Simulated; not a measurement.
Method: DFT PBE, scalar-relativistic, plane waves, PAW. Settings: cutoff 420 eV, Γ-centred meshes spaced at most about 0.3 Å⁻¹ (2π included), Gaussian smearing. No spin polarisation.

Each guess is relaxed in cell and atoms at zero pressure, on a coarse mesh first where it starts far from rest and then on a converged one. The steps can't lower the symmetry of the start, but it can rise. Energies are static (0 K, no zero-point motion).

Two unrelaxed guesses for SrAlGeH:

Guess 1.

```cif
data_structure
_symmetry_space_group_name_H-M 'Cm'
_symmetry_Int_Tables_number 8
_cell_length_a 7.3782
_cell_length_b 4.2697
_cell_length_c 4.9697
_cell_angle_alpha 90.000
_cell_angle_beta 90.434
_cell_angle_gamma 90.000
_cell_volume 156.56
loop_
_atom_site_label
_atom_site_type_symbol
_atom_site_symmetry_multiplicity
_atom_site_Wyckoff_symbol
_atom_site_fract_x
_atom_site_fract_y
_atom_site_fract_z
_atom_site_occupancy
Sr1 Sr 2 a 0.29316 0.00000 0.08068 1
Al1 Al 2 a 0.05170 0.00000 0.42386 1
Ge1 Ge 2 a 0.67401 0.00000 0.44358 1
H1 H 2 a 0.98113 0.00000 0.92267 1
```

Guess 2.

```cif
data_structure
_symmetry_space_group_name_H-M 'Cm'
_symmetry_Int_Tables_number 8
_cell_length_a 7.4388
_cell_length_b 4.3062
_cell_length_c 4.8865
_cell_angle_alpha 90.000
_cell_angle_beta 90.484
_cell_angle_gamma 90.000
_cell_volume 156.52
loop_
_atom_site_label
_atom_site_type_symbol
_atom_site_symmetry_multiplicity
_atom_site_Wyckoff_symbol
_atom_site_fract_x
_atom_site_fract_y
_atom_site_fract_z
_atom_site_occupancy
Sr1 Sr 2 a 0.31822 0.00000 0.97711 1
Al1 Al 2 a 0.97085 0.00000 0.47105 1
Ge1 Ge 2 a 0.70788 0.00000 0.53570 1
H1 H 2 a 0.00305 0.00000 0.14534 1
```

Question: Where do they end, and which end is lower?

Answer: Both fall into one structure. Guess 1: Cm at 19.6 Å³/atom → P3m1 at 19.6 Å³/atom; Guess 2: Cm at 19.6 Å³/atom → P3m1 at 19.6 Å³/atom. Conventional cell: a = 4.270 Å, c = 4.973 Å. Sr is surrounded by 3 H at 2.52 Å, 3 Ge at 3.30 Å, 3 Al at 3.35 Å, 3 Al at 3.66 Å and 3 Ge at 3.72 Å; Al has 1 H at 1.75 Å, 3 Ge at 2.52 Å, 1 H at 3.22 Å and 3 Sr at 3.35 Å; Ge is surrounded by 3 Al at 2.52 Å and 3 Sr at 3.30 Å; H has 1 Al at 1.75 Å and 3 Sr at 2.52 Å.

```cif
data_structure
_symmetry_space_group_name_H-M 'P 1'
_symmetry_Int_Tables_number 1
_cell_length_a 4.2701
_cell_length_b 4.2701
_cell_length_c 4.9734
_cell_angle_alpha 90.000
_cell_angle_beta 90.000
_cell_angle_gamma 120.000
_cell_volume 78.54
loop_
_atom_site_label
_atom_site_type_symbol
_atom_site_fract_x
_atom_site_fract_y
_atom_site_fract_z
_atom_site_occupancy
Sr1 Sr 0.33333 0.66667 0.00217 1
Al1 Al 0.00000 0.00000 0.45829 1
Ge1 Ge 0.66667 0.33333 0.56205 1
H1 H 0.00000 0.00000 0.10669 1
```

Ends held by symmetry can be saddle points.
